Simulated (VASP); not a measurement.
Input of a VASP 6.6.1 run:

Contents of INCAR:

```
SYSTEM = SiTe2
PREC     = Accurate       ! precision mode
ENCUT    = 750            ! plane-wave cutoff, eV
EDIFF    = 1E-8           ! SCF threshold, eV
ISMEAR   = 0              ! smearing method
SIGMA    = 0.02           ! smearing width, eV
LREAL    = .FALSE.        ! projectors in reciprocal space
LASPH    = .TRUE.         ! aspherical terms in the spheres
NELM     = 100            ! most SCF steps
ALGO     = Normal         ! electronic algorithm
ISIF     = 2              ! what is computed and relaxed
LWAVE    = .FALSE.        ! write WAVECAR
LCHARG   = .FALSE.        ! write CHGCAR
MAGMOM   = 0 0 0 0 0 0 0 0 0 ! initial moments
LORBIT   = 11             ! projections on sites
LSORBIT  = .TRUE.         ! spin-orbit coupling
GGA_COMPAT= .FALSE.      
GGA      = PE             ! functional
NBANDS   = 32             ! bands
```

File KPOINTS:

```
Automatic mesh
0
G
  10 10 5
  0 0 0
```

POSCAR

```
SiTe2
1.0
    3.8004703723      0.0000000000      0.0000000000
   -1.9002351861      3.2913038887      0.0000000000
    0.0000000000      0.0000000000      7.0790864000
Te Si
2 1
Direct
    0.6666666667      0.3333333333      0.2265916000
    0.3333333333      0.6666666667      0.7734084000
    0.0000000000      0.0000000000      0.0000000000
```

Potentials or basis: VASP PAW PBE potentials, release 64 (Te, Si).

Launch:

```console
$ cat potpaw_PBE.64/Te/POTCAR potpaw_PBE.64/Si/POTCAR > POTCAR
$ mpirun -np 1 vasp_ncl > vasp.out
```

Problem. Predict the largest force.

Solution. 0.262 eV/Å.

Problem. What does it give for the pressure?

Solution. 1.0 GPa.

Stress tensor (GPa, compression positive):
```
0.55 0.00 0.00
0.00 0.55 0.00
0.00 0.00 1.78
```

Caveat: this functional lacks dispersion, which binds the layers, so the pressure and a relaxed spacing across them are unreliable.

The PBE single point with spin-orbit coupling behind this (3 atoms in its input) took 10 min on one MPI rank of Intel Xeon Platinum 8375C (Ice Lake). The host was shared with other jobs.
